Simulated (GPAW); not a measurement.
# GaN (F-43m) in GPAW: settings compared, part 2 of 2

GPAW 26.7.0. Earlier steps stand in the parts before.

**6. Band structure, PBE**

Input file run.py:

```python
import spglib
from ase import Atoms
from ase.dft.bandgap import bandgap
from ase.io import read, write
from gpaw import GPAW

atoms = read('GaN.cif')
cell, positions, numbers = spglib.find_primitive(
    (atoms.cell[:], atoms.get_scaled_positions(), atoms.numbers), symprec=1e-4)
atoms = Atoms(numbers, cell=cell, scaled_positions=positions, pbc=True)

calc = GPAW(mode='lcao',
            h=0.2,
            basis='dz(dzp)',
            xc='PBE',
            kpts={'size': (10, 10, 10), 'gamma': True},
            occupations={'name': 'fermi-dirac', 'width': 0.05},
            convergence={'density': 1e-05, 'energy': 1e-05},
            maxiter=150,
            txt='gpaw.txt')
atoms.calc = calc
energy = atoms.get_potential_energy()
forces = atoms.get_forces()
calc.write('gs.gpw')
write('result.traj', atoms)
print(f'Energy: {energy:.6f} eV')
print('Forces (eV/A):')
print(forces.round(4))
print('Fermi level:', round(calc.get_fermi_level(), 4), 'eV')
print(f'Gap: {bandgap(calc)[0]:.4f} eV, direct: {bandgap(calc, direct=True)[0]:.4f} eV')

path = atoms.cell.bandpath('GXWKGLUWLK,UX', npoints=80, eps=1e-4)
bs_calc = calc.fixed_density(kpts=path, symmetry='off', txt='bands.txt')
bs = bs_calc.band_structure()
bs.write('bs.json')
print(f'Gap on the path: {bandgap(bs_calc)[0]:.4f} eV')
```

Input file GaN.cif:

```cif
data_GaN
_cell_length_a 4.50700122
_cell_length_b 4.50700122
_cell_length_c 4.50700122
_cell_angle_alpha 90.00000000
_cell_angle_beta 90.00000000
_cell_angle_gamma 90.00000000
_space_group_name_H-M_alt 'F-43m'
_space_group_name_Hall 'F -4 2 3'
_space_group_IT_number 216
loop_
_space_group_symop_operation_xyz
'x,y,z'
'y,-x,-z'
'-x,-y,z'
'-y,x,-z'
'x,-y,-z'
'y,x,z'
'-x,y,-z'
'-y,-x,z'
'z,x,y'
'-z,y,-x'
'z,-x,-y'
'-z,-y,x'
'-z,x,-y'
'z,y,x'
'-z,-x,y'
'z,-y,-x'
'y,z,x'
'-x,-z,y'
'-y,z,-x'
'x,-z,-y'
'-y,-z,x'
'x,z,y'
'y,-z,-x'
'-x,z,-y'
'x,y+1/2,z+1/2'
'y,-x+1/2,-z+1/2'
'-x,-y+1/2,z+1/2'
'-y,x+1/2,-z+1/2'
'x,-y+1/2,-z+1/2'
'y,x+1/2,z+1/2'
'-x,y+1/2,-z+1/2'
'-y,-x+1/2,z+1/2'
'z,x+1/2,y+1/2'
'-z,y+1/2,-x+1/2'
'z,-x+1/2,-y+1/2'
'-z,-y+1/2,x+1/2'
'-z,x+1/2,-y+1/2'
'z,y+1/2,x+1/2'
'-z,-x+1/2,y+1/2'
'z,-y+1/2,-x+1/2'
'y,z+1/2,x+1/2'
'-x,-z+1/2,y+1/2'
'-y,z+1/2,-x+1/2'
'x,-z+1/2,-y+1/2'
'-y,-z+1/2,x+1/2'
'x,z+1/2,y+1/2'
'y,-z+1/2,-x+1/2'
'-x,z+1/2,-y+1/2'
'x+1/2,y,z+1/2'
'y+1/2,-x,-z+1/2'
'-x+1/2,-y,z+1/2'
'-y+1/2,x,-z+1/2'
'x+1/2,-y,-z+1/2'
'y+1/2,x,z+1/2'
'-x+1/2,y,-z+1/2'
'-y+1/2,-x,z+1/2'
'z+1/2,x,y+1/2'
'-z+1/2,y,-x+1/2'
'z+1/2,-x,-y+1/2'
'-z+1/2,-y,x+1/2'
'-z+1/2,x,-y+1/2'
'z+1/2,y,x+1/2'
'-z+1/2,-x,y+1/2'
'z+1/2,-y,-x+1/2'
'y+1/2,z,x+1/2'
'-x+1/2,-z,y+1/2'
'-y+1/2,z,-x+1/2'
'x+1/2,-z,-y+1/2'
'-y+1/2,-z,x+1/2'
'x+1/2,z,y+1/2'
'y+1/2,-z,-x+1/2'
'-x+1/2,z,-y+1/2'
'x+1/2,y+1/2,z'
'y+1/2,-x+1/2,-z'
'-x+1/2,-y+1/2,z'
'-y+1/2,x+1/2,-z'
'x+1/2,-y+1/2,-z'
'y+1/2,x+1/2,z'
'-x+1/2,y+1/2,-z'
'-y+1/2,-x+1/2,z'
'z+1/2,x+1/2,y'
'-z+1/2,y+1/2,-x'
'z+1/2,-x+1/2,-y'
'-z+1/2,-y+1/2,x'
'-z+1/2,x+1/2,-y'
'z+1/2,y+1/2,x'
'-z+1/2,-x+1/2,y'
'z+1/2,-y+1/2,-x'
'y+1/2,z+1/2,x'
'-x+1/2,-z+1/2,y'
'-y+1/2,z+1/2,-x'
'x+1/2,-z+1/2,-y'
'-y+1/2,-z+1/2,x'
'x+1/2,z+1/2,y'
'y+1/2,-z+1/2,-x'
'-x+1/2,z+1/2,-y'
loop_
_atom_site_label
_atom_site_type_symbol
_atom_site_symmetry_multiplicity
_atom_site_Wyckoff_symbol
_atom_site_fract_x
_atom_site_fract_y
_atom_site_fract_z
_atom_site_occupancy
Ga1 Ga 4 a 0.0000000000 0.0000000000 0.0000000000 1
N1 N 4 d 0.2500000000 0.2500000000 0.7500000000 1
```

Potentials or basis: GPAW PAW data sets (gpaw-data 1.2.1), lcao:dz(dzp).

The run is started by

```bash
> OMP_NUM_THREADS=1 python run.py
```

The run converged, but some of its settings lie outside the range that counts as converged, so its numbers aren't taken as properties of the crystal.

Results:

```yaml
Free_energy: -10.3387 eV
Band_gap_on_the_k_mesh: 1.79 eV, direct
Band_gap_along_the_path: 1.79 eV, direct
```

Caveat: the real-space grid adds noise to forces; the basis of atomic orbitals isn't converged, which shifts pressures, moduli and gaps.

**7. Summary**

```csv
task,level,potentials or basis,cutoff (eV),band path,band points,grid spacing,V0 of scaled cells (Å³/atom),B0 (GPa)
equation of state,SCAN,"GPAW PAW data sets (gpaw-data 1.2.1), pw",800,-,-,-,-,-
band structure,PBE,"GPAW PAW data sets (gpaw-data 1.2.1), lcao:dzp",-,"GXWKGLUWLK,UX",80,0.2 Å,-,-
equation of state,WC,"PAW data sets generated in the run's folder for this functional, pw",800,-,-,-,11.83,199
equation of state,PBE+D4,"GPAW PAW data sets (gpaw-data 1.2.1), pw",800,-,-,-,11.85,196
```

Alike in all rows: no spin polarisation; cell as given; k mesh 10 × 10 × 10; smearing fermi-dirac 0.05 eV.

Caveats: the data sets keep Ga 3d, Li 1s and Be 1s frozen, and some such compounds lay over 1.5 % in volume off other programs (some runs); the PAW data sets were made with another functional, which shifts forces and pressure a little (some runs); the real-space grid adds noise to forces (some runs); the basis of atomic orbitals isn't converged, which shifts pressures, moduli and gaps (some runs).

Absolute energies hang on the potentials; compare differences alone.

**8. Against experiment**

Step 3. A measured gap of GaN is 3.299 eV (direct; 0 K; a printed reference work, textbook); the calculated 1.79 eV misses it by -1.51 eV. Spin-orbit coupling on Ga is left out. The value is that of PBE in an atomic basis (GPAW PAW data sets (gpaw-data 1.2.1), lcao:dzp), whose error adds to the functional's,, without temperature or zero-point motion. Semilocal functionals fall short of measured gaps as a rule. The cell is a database's relaxed one, not the measured one, which moves gaps too.
